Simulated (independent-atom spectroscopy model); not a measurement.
**LiInO₂: neutron scattering length density**

Material: LiInO₂, density 5.7 g/cm³ (from a cell in the Crystallography Open Database). Calculated from tabulated bound coherent scattering lengths (real part) and cross sections, with absorption scaled as 1/v; nuclear scattering only. The compound holds a resonant absorber, so the scattering length and the 1/v rule are uncertain.

Wavelength 6 Å.

* Scattering length density: 3.08 × 10⁻⁶ Å⁻²
* Absorption coefficient: 19.7 cm⁻¹
* Incoherent coefficient: 0.0326 cm⁻¹
* N × coherent cross section (no crystal structure): 0.246 cm⁻¹
* 1/e length, absorption and incoherent: 0.507 mm
* X-ray scattering length density at Cu Kα (rₑNΣf₁, Henke): 42.9 × 10⁻⁶ Å⁻²
